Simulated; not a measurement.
Input for the program (plane-wave DFT, PAW):

```yaml
crystal:
  lattice:
    - [2.8538930982, 0.0, 0.0]
    - [0.0, 2.8538930982, 0.0]
    - [0.0, 0.0, 4.0940851801]
  atoms:
    - { symbol: Ti, position: [0.5, 0.5, 0.5] }
    - { symbol: Ga, position: [0.0, 0.0, 0.0] }
basis:
  ecutwfc: 420
kpoints:
  mp_grid: { grid: [12, 12, 10] }
hamiltonian:
  xc: pbe
scf:
  occupations: { method: gaussian, width: 0.1 }
output:
  forces: true
  stress: true
  eigenvalues: true
```

It can be run as
```bash
dft run input.yaml --threads 1 --pin off --backend cpu --events-out ev --progress --plain --runs-dir out  # memory cap (--max-ram) not shown
```

These are results of DFT PBE, scalar-relativistic, plane waves, PAW, not measurements.

From the run's log, abridged:

```
Pseudopotentials: kind: paw
Pseudopotential: Ti, paw, valence charge 12, recommended cutoff 420 eV (normal)
Pseudopotential: Ga, paw, valence charge 13, recommended cutoff 420 eV (normal)
Functional definition: PBE
Crystal: 2 atoms, lattice volume = 33.345 Å³
Basis set: ecut = 420 eV, 673 PW (Γ), exchange–correlation on 40×40×60 points (8 copies of the dense FFT grid, shifted against one another)
Bands: 17, of which v1, the nominal top of the filled ones, is band 13 counted from 1 (12 counted from 0)
Symmetry: 16 space group operations
Space group: P4/mmm (ITA 123), of the structure as read, at distance tolerance 3.2e-5 Å
k-points: 168 of 1440
Initial density: superposition of atomic densities (neutral atoms: chi_scale 0, normalization atom), corrected by the library's trained network
Initial wavefunctions: pseudopotential atomic-orbital guess
Functional: x = pbe(κ = 0.804, μ = 0.21951497), c = pbe(β = 0.06672455)
SCF iter   1: F=—  HF=-6283.591968 eV  |F-HF|=—  |Δ(HF+E_count)|=         —  Δρ=2.80e-3  dr2=1.37e-3  ethr=1.77e-3  ⟨swp⟩=4.8  Hψ=11878  notcnv=0
SCF iter   2: F=—  HF=-6283.591946 eV  |F-HF|=—  |Δ(HF+E_count)|=   2.18e-5  Δρ=1.72e-3  dr2=6.75e-4  ethr=5.47e-6  ⟨swp⟩=1.6  Hψ=4364  notcnv=0
SCF iter   3: F=—  HF=-6283.592022 eV  |F-HF|=—  |Δ(HF+E_count)|=   7.55e-5  Δρ=2.40e-4  dr2=1.38e-5  ethr=2.70e-6  ⟨swp⟩=2.2  Hψ=3512  notcnv=0
SCF iter   4: F=—  HF=-6283.591967 eV  |F-HF|=—  |Δ(HF+E_count)|=   5.42e-5  Δρ=1.17e-4  dr2=2.79e-6  ethr=5.50e-8  ⟨swp⟩=2.0  Hψ=4170  notcnv=0
SCF iter   5: F=—  HF=-6283.591966 eV  |F-HF|=—  |Δ(HF+E_count)|=   1.45e-6  Δρ=2.32e-5  dr2=2.35e-7  ethr=1.12e-8  ⟨swp⟩=2.0  Hψ=4169  notcnv=0
SCF iter   6: F=-6283.591966 eV  HF=-6283.591966 eV  |F-HF|=3.27e-10  |Δ(HF+E_count)|=   1.13e-8  Δρ=5.64e-6  dr2=6.31e-9  ethr=4.00e-10  ⟨swp⟩=4.7  Hψ=10171  notcnv=0
SCF 1 converged in 6 iterations: F = -6283.591966 eV  dr2 = 6.31e-9
SCF converged after 6 iterations
Free energy (F): -6283.591966 eV
Harris-Foulkes:  -6283.591966 eV  (|F-HF|=3.27e-10)
Internal energy: -6283.585425 eV  (E = F + TS)
E sigma→0 (E₀):  -6283.588695 eV
Entropy (-TS):   -0.006541 eV (-3.271 meV/atom)
Fermi energy:    12.624296 eV
--- Per-component energies (eV) ---
  E_band       = -163.034603
  E_kinetic    = 387.966426
  E_local      = -2488.609410  (includes V_loc(G=0)·N_el)
  E_nonlocal   = 431.898320
  E_hartree    = 1133.193165
  E_xc         = -166.984706
  E_vxc        = -180.537888  (∫ρ·V_xc dr)
  E_paw        = -3035.313625  (= ΣΔE_a)
  E_vpaw       = -580.141257  (= ΣTr[D̂ρ^β])
  E_aug_tail   = -0.000031  (compensation charges beyond the density's cutoff)
  E_ewald      = -2545.735564
  E_smearing   = -0.006541  (= −TS)
--- Forces (eV/Å), atoms counted from 1 ---
  atom   1  Ti     0.00000000     0.00000000     0.00000000
  atom   2  Ga     0.00000000     0.00000000     0.00000000
--- Stress (GPa, compression-positive) ---
       -5.291606       0.000000       0.000000
        0.000000      -5.291606       0.000000
        0.000000       0.000000      -7.218182
  P = ⅓ Tr σ = -5.9338 GPa (-59.338 kbar)
--- Band table (eV; the first three rows and the last of 168) ---
  k-point 0: bands = ["-44.2295", "-20.6336", "-20.2061", "-20.2061", "-2.1213", "-1.9480", "-1.7954", "-1.7954", "-1.7690", "2.7334", "10.9719", "11.7669", "11.9834", "14.6588", "14.6588", "15.6412", "18.4472"]
  k-point 1: bands = ["-44.2294", "-20.6351", "-20.2060", "-20.2060", "-2.1210", "-1.9458", "-1.7950", "-1.7950", "-1.7689", "2.8183", "10.3841", "11.7715", "12.3143", "14.6048", "14.6048", "15.6412", "18.8738"]
  k-point 2: bands = ["-44.2293", "-20.6391", "-20.2060", "-20.2060", "-2.1201", "-1.9400", "-1.7939", "-1.7939", "-1.7688", "3.0625", "9.3728", "11.7838", "12.6841", "14.4718", "14.4718", "15.6410", "20.0168"]
  k-point 167: bands = ["-44.1287", "-20.5739", "-20.5739", "-20.5453", "-2.0455", "-1.9168", "-1.9168", "-1.7306", "-1.6457", "10.0014", "10.1738", "10.1738", "11.9484", "14.5233", "16.4690", "16.8884", "17.1999"]
```

The calculation finished and met its thresholds.

The PBE single point behind this (2 atoms in its input) took 1.9 s on one thread (processor not recorded). The program was a development build.
